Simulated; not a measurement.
Crystal: Bi2Se3 (Paraguanajuatite).

```
CELL_PARAMETERS angstrom
2.07150 1.19598 9.54533
-2.07150 1.19598 9.54533
0.00000 -2.39196 9.54533
ATOMIC_POSITIONS crystal
Bi 0.59920 0.59920 0.59920
Bi 0.40080 0.40080 0.40080
Se 0.78830 0.78830 0.78830
Se 0.21170 0.21170 0.21170
Se 0.00000 0.00000 0.00000
```

* Program: an electronic-structure code
* Task: relaxation of cell and atoms
* Functional: revPBE
* Potentials or basis: built-in PAW
* Cutoff: 420 eV (not typed: the program's choice for these potentials)
* k mesh: 8 × 8 × 8
* Occupations: fermi-dirac, width 0.05 eV
* Spin: no spin polarisation

At the start: volume 28.38 Å³/atom.

How do energy, volume and symmetry change on relaxing?

It ends after 14 steps and the volume is 37.69 Å³/atom (+32.8 %); space group R-3m (No. 166, to 0.05 Å).

The path:
| step | energy change (eV) | largest force (eV/Å) | volume (Å³) |
| --- | --- | --- | --- |
| 1 | 0.0000 | 0.1606 | 141.89 |
| 2 | -0.0948 | 0.4610 | 160.33 |
| 3 | -0.1721 | 0.0225 | 159.57 |
| 4 | -0.1994 | 0.0843 | 161.07 |
| 5 | -0.2192 | 0.0632 | 166.39 |
| 6 | -0.2228 | 0.1020 | 171.45 |
| 7 | -0.2243 | 0.0036 | 170.89 |
| 8 | -0.2368 | 0.0048 | 170.89 |
| 9 | -0.2441 | 0.0198 | 174.97 |
| 10 | -0.2512 | 0.0024 | 181.79 |
| 11 | -0.2524 | 0.0031 | 184.49 |
| 12 | -0.2528 | 0.0051 | 188.85 |
| 13 | -0.2528 | 0.0025 | 188.44 |
| 14 | -0.2552 | 0.0029 | 188.44 |

Final structure:
```cif
data_structure
_symmetry_space_group_name_H-M 'P 1'
_symmetry_Int_Tables_number 1
_cell_length_a 12.4532
_cell_length_b 12.4532
_cell_length_c 12.4532
_cell_angle_alpha 19.515
_cell_angle_beta 19.515
_cell_angle_gamma 19.515
_cell_volume 188.44
loop_
_atom_site_label
_atom_site_type_symbol
_atom_site_fract_x
_atom_site_fract_y
_atom_site_fract_z
_atom_site_occupancy
Bi1 Bi 0.61305 0.61305 0.61305 1
Bi2 Bi 0.38695 0.38695 0.38695 1
Se1 Se 0.76286 0.76286 0.76286 1
Se2 Se 0.23714 0.23714 0.23714 1
Se3 Se 0.00000 0.00000 0.00000 1
```

Caveat: the volume moved by over 15 %; the plane-wave basis is chosen anew once the cell has moved, so the energies of steps on either side of that aren't comparable; the PAW data sets come from PBE, with cores solved anew for the run's functional, which leaves a small shift of forces and pressure.

Time and hardware: the revPBE cell relaxation behind this (5 atoms in its input) needed 3.4 min of wall time on 2 threads of Arm Neoverse V2, with a peak memory of 0.72 GiB. Launch command: `dft run input.yaml --threads 2 --pin off --max-ram 5632MiB --backend cpu --events-out ev --progress --plain --runs-dir out`. The host was shared, and the program was a development build.
